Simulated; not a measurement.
## Run record: CoF₂

System: CoF₂, an experimental structure (space group P4_2/mnm); the cell holds 6 atoms. Source: COD entry 2103614, which need not be the ambient phase.

These are results of DFT, PBE+U, PAW, plane waves, scalar-relativistic in a development build ahead of 0.2.0, not measurements.

The input:

```yaml
crystal:
  lattice:
    - [4.6956, 0.0, 0.0]
    - [0.0, 4.6956, 0.0]
    - [0.0, 0.0, 3.1793]
  atoms:
    - { symbol: Co, position: [0.0, 0.0, 0.0], spin: 3.0 }
    - { symbol: Co, position: [0.5, 0.5, 0.5], spin: -3.0 }
    - { symbol: F, position: [0.30341, 0.30341, 0.0] }
    - { symbol: F, position: [0.19659, 0.80341, 0.5] }
    - { symbol: F, position: [0.69659, 0.69659, 0.0] }
    - { symbol: F, position: [0.80341, 0.19659, 0.5] }
  symmetry: { detect: false, time_reversal: true }
magnetization:
  spin_polarized: true
hamiltonian:
  xc: pbe
  pseudopotentials: { kind: paw }
  hubbard: { sites: [{ species: Co, l: d, u_eff: 3.32 }] }
basis:
  ecutwfc: 420
kpoints:
  mp_grid: { grid: [5, 5, 7] }
scf:
  occupations: { method: fermi_dirac, width: 0.1 }
  lower_state_search: "off"
output:
  forces: true
  stress: true
```

What the program printed (shortened):

```
Co: projections on atomic orbitals take those of the free atom [Ne] 3s2 3p6 3d7 4s2, of charge +0.00 (hamiltonian.pseudopotentials.projection_atoms); the dataset's partial waves leave at most 1.4e-6 of an orbital's norm unspanned inside its sphere
F: projections on atomic orbitals take those of the free atom [He] 2s2 2p5, of charge +0.00 (hamiltonian.pseudopotentials.projection_atoms); the dataset's partial waves leave at most 1.6e-8 of an orbital's norm unspanned inside its sphere
Pseudopotentials: kind: paw
Pseudopotential: Co, paw, valence charge 17, recommended cutoff 420 eV (normal), Co.paw
Pseudopotential: F, paw, valence charge 7, recommended cutoff 420 eV (normal), F.paw
Functional definition: PBE
Crystal: 6 atoms, lattice volume = 70.099 Å³
Basis set: ecut = 420 eV, 1395 PW (Γ), exchange–correlation on 64×64×48 points (8 copies of the dense FFT grid, shifted against one another)
Bands: 41, of which v1, the nominal top of the filled ones, is band 31 counted from 1 (30 counted from 0)
Symmetry: 1 space group operations
k-points: 88 of 175 (time reversal used)
Non-local potential: Co, projectors of the file, l = 0: 3, l = 1: 2, l = 2: 3, l = 3: 1
Non-local potential: F, projectors of the file, l = 0: 2, l = 1: 2, l = 2: 1
Initial density: superposition of atomic densities (chi_scale 0.1, normalization cell, long waves kept (reshape's long-wave potential 0.02 eV rms))
Starting moments: Σ|m| = 6 μB on 2 of 6 sites
Initial wavefunctions: pseudopotential atomic-orbital guess
Functional: x = pbe(κ = 0.804, μ = 0.2195149727645171), c = pbe(β = 0.06672455060314922)
SCF iter   1: F=—  HF=-13514.373701 eV  |F-HF|=—  |Δ(HF+E_count)|=         —  Δρ=4.25e-1 (↑4.25e-1 ↓4.25e-1)  dr2=3.04e2  dr2_m=2.94e1  M=0.000 μB ∫|m|=0.751 μB  β_m=0.30  ethr=3.10e-3  ⟨swp⟩=5.2  Hψ=26596  notcnv=0  defer=182
preconditioner: auto → Kerker (q_TF=auto, 2.673 Å⁻¹)  [metal: Δε(μ)=0.003 eV  Ē_g=15.665 eV  σ=0.100 eV  W_gap=0.01  n_scr=18 (ndim 8)  ℏωp=30.1 eV  f_vac=0.070  D(μ)=12.50/eV (n_scr^D=208)]
spin=Collinear: Kerker preconditioning applied to the charge; magnetization (m = ρ↑ − ρ↓) channel mixes plain (no charge-response kernel on spin).
SCF iter   2: F=—  HF=-13482.471834 eV  |F-HF|=—  |Δ(HF+E_count)|=    3.19e1  Δρ=9.46e-2 (↑9.46e-2 ↓9.46e-2)  dr2=7.60e0  dr2_m=3.12e-1  M=0.000 μB ∫|m|=5.638 μB  β_m=0.30  ethr=3.10e-3  ⟨swp⟩=4.0  Hψ=19235  notcnv=0  defer=444
SCF iter   3: F=—  HF=-13480.935586 eV  |F-HF|=—  |Δ(HF+E_count)|=    1.54e0  Δρ=5.18e-2 (↑5.18e-2 ↓5.18e-2)  dr2=2.01e0  dr2_m=2.39e-1  M=-0.000 μB ∫|m|=5.552 μB  β_m=0.30  ethr=3.10e-3  ⟨swp⟩=3.0  Hψ=15662  notcnv=0  defer=424
SCF iter   4: F=—  HF=-13481.850065 eV  |F-HF|=—  |Δ(HF+E_count)|=   9.14e-1  Δρ=2.98e-2 (↑2.98e-2 ↓2.98e-2)  dr2=1.14e0  dr2_m=2.11e-1  M=0.001 μB ∫|m|=5.452 μB  β_m=0.30  ethr=3.10e-3  ⟨swp⟩=3.0  Hψ=15788  notcnv=0  defer=452
Mixer restart at iter 4: flushing history
spin-set hold released at iteration 4 (the charge has settled, or the pull on large starting moments outlasts its swing): the magnetisation degrees of freedom join the quasi-Newton model from the next iteration; the mixer history was flushed
SCF iter   5: F=—  HF=-13482.194405 eV  |F-HF|=—  |Δ(HF+E_count)|=   3.44e-1  Δρ=3.15e-2 (↑3.15e-2 ↓3.15e-2)  dr2=3.43e-1  dr2_m=3.68e-1  M=-0.001 μB ∫|m|=5.641 μB  β_m=0.65  ethr=1.83e-3  ⟨swp⟩=2.0  Hψ=11130  notcnv=0  defer=452
SCF iter   6: F=—  HF=-13483.626594 eV  |F-HF|=—  |Δ(HF+E_count)|=    1.43e0  Δρ=1.81e-2 (↑1.81e-2 ↓1.81e-2)  dr2=2.37e-1  dr2_m=8.38e-2  M=0.000 μB ∫|m|=5.747 μB  β_m=0.82  ethr=5.53e-4  ⟨swp⟩=2.2  Hψ=12676  notcnv=0  defer=452
[... 2 iterations left out ...]
SCF iter   9: F=—  HF=-13484.081962 eV  |F-HF|=—  |Δ(HF+E_count)|=   1.22e-2  Δρ=1.45e-3 (↑1.45e-3 ↓1.22e-3)  dr2=1.77e-3  dr2_m=3.15e-4  M=-0.000 μB ∫|m|=5.774 μB  β_m=0.98  ethr=7.96e-6  ⟨swp⟩=2.0  Hψ=14244  notcnv=0  defer=472
SCF iter  10: F=—  HF=-13484.083634 eV  |F-HF|=—  |Δ(HF+E_count)|=   1.67e-3  Δρ=1.51e-3 (↑1.51e-3 ↓1.12e-3)  dr2=1.64e-3  dr2_m=2.50e-4  M=0.000 μB ∫|m|=5.777 μB  β_m=0.81  ethr=2.85e-6  ⟨swp⟩=2.0  Hψ=12732  notcnv=0  defer=472
SCF iter  11: F=—  HF=-13484.083275 eV  |F-HF|=—  |Δ(HF+E_count)|=   3.59e-4  Δρ=6.90e-4 (↑6.32e-4 ↓6.90e-4)  dr2=2.38e-4  dr2_m=1.29e-4  M=-0.000 μB ∫|m|=5.778 μB  β_m=0.90  ethr=2.64e-6  ⟨swp⟩=2.0  Hψ=12447  notcnv=0  defer=460
SCF iter  12: F=—  HF=-13484.083634 eV  |F-HF|=—  |Δ(HF+E_count)|=   3.59e-4  Δρ=1.56e-4 (↑1.35e-4 ↓1.56e-4)  dr2=2.26e-5  dr2_m=2.73e-6  M=0.000 μB ∫|m|=5.777 μB  β_m=0.82  ethr=3.85e-7  ⟨swp⟩=2.1  Hψ=11933  notcnv=0  defer=460
SCF iter  13: F=—  HF=-13484.083641 eV  |F-HF|=—  |Δ(HF+E_count)|=   6.26e-6  Δρ=4.41e-5 (↑4.41e-5 ↓4.31e-5)  dr2=2.38e-6  dr2_m=2.99e-7  M=-0.000 μB ∫|m|=5.777 μB  β_m=0.91  ethr=3.64e-8  ⟨swp⟩=2.0  Hψ=11800  notcnv=0  defer=460
SCF iter  14: F=—  HF=-13484.083643 eV  |F-HF|=—  |Δ(HF+E_count)|=   2.25e-6  Δρ=2.25e-5 (↑2.14e-5 ↓2.25e-5)  dr2=8.46e-7  dr2_m=1.71e-8  M=0.000 μB ∫|m|=5.777 μB  β_m=0.95  ethr=3.84e-9  ⟨swp⟩=2.0  Hψ=12065  notcnv=0  defer=460
SCF iter  15: F=-13484.083643 eV  HF=-13484.083643 eV  |F-HF|=1.67e-8  |Δ(HF+E_count)|=   1.94e-7  Δρ=5.54e-6 (↑5.48e-6 ↓5.54e-6)  dr2=8.30e-8  dr2_m=1.40e-9  M=-0.000 μB ∫|m|=5.777 μB  ethr=1.61e-10  ⟨swp⟩=3.0  Hψ=26310  notcnv=0
SCF 1 converged in 15 iterations: F = -13484.083643 eV  dr2 = 8.30e-8
  greatest PAW one-centre occupation: 1.004 electrons in one spin orbital (limit 2), on the Co atom at site 1 (counted from 0), in its partial waves of l = 1
SCF converged after 15 iterations
Magnetization: -0.0000 μB (31.0000 up, 31.0000 down)
Absolute magnetization: 5.7765 μB (∫|ρ↑−ρ↓|, with the PAW one-centre terms)
Spin contamination: 2.9783 ħ² per cell (⟨S²⟩ above its minimum at these occupations)
Per-site moments (μB) at R_I (Å): [(2.5904, 0.8311), (-2.5904, 0.8311), (-0.0222, 0.8311), (0.0222, 0.8311), (-0.0222, 0.8311), (0.0222, 0.8311)]
Free energy (F): -13484.083643 eV
Harris-Foulkes:  -13484.083643 eV  (|F-HF|=1.67e-8)
Internal energy: -13484.083643 eV  (E = F + TS)
E sigma→0 (E₀):  -13484.083643 eV
Entropy (-TS):   -0.000000 eV (-0.000 meV/atom)
Fermi energy:    7.598082 eV
--- Per-component energies (eV) ---
  E_band       = -993.040834
  E_kinetic    = 1704.814308
  E_local      = -9944.448582  (includes V_loc(G=0)·N_el)
  E_nonlocal   = 1231.330373
  E_hartree    = 4046.882478
  E_xc         = -626.125633
  E_vxc        = -804.475326  (∫ρ·V_xc dr)
  E_hubbard    = 0.757287  (on-site DFT+U / exact-exchange correction)
  E_vhub       = -22.430227  (the Hubbard potential's part of the band-sum identity)
  E_paw        = -3841.699769  (= ΣΔE_a)
  E_vpaw       = -1251.603698  (= ΣTr[D̂ρ^β])
  E_aug_tail   = 0.008813  (compensation charges beyond the density's cutoff)
  E_ewald      = -6055.602919
  E_smearing   = -0.000000  (= −TS)
  E_closure    = 0.000000  (closes the sum)
  Σ components = -13484.083643   (vs F -13484.083643, Δ=0.00e0)
--- Forces (eV/Å), atoms counted from 1 ---
  atom   1  Co    -0.00000022    -0.00000003     0.00000002
  atom   2  Co     0.00000037     0.00000030     0.00000001
  atom   3  F     -0.00168057    -0.00167958     0.00001278
  atom   4  F      0.00167899    -0.00167733    -0.00002449
  atom   5  F      0.00168054     0.00167958    -0.00001279
  atom   6  F     -0.00167898     0.00167736     0.00002451
  max |Σ_I F_I| component: 3.03e-7 eV/Å
--- Stress (GPa, compression-positive) ---
        5.150909      -0.000021      -0.000378
       -0.000021       5.150860       0.000119
       -0.000327       0.000103       5.748120
  P = ⅓ Tr σ = 5.3500 GPa (53.500 kbar)
```

Among 16 converged runs of this cell from various starts and settings, this end is the lowest found.

A static U favours moments and orbital order; the result depends on U and need not be the measured state.

The run took 92 s on 2 threads of AMD EPYC 7R43 64-Core Processor (shared host), peak memory 0.76 GiB.
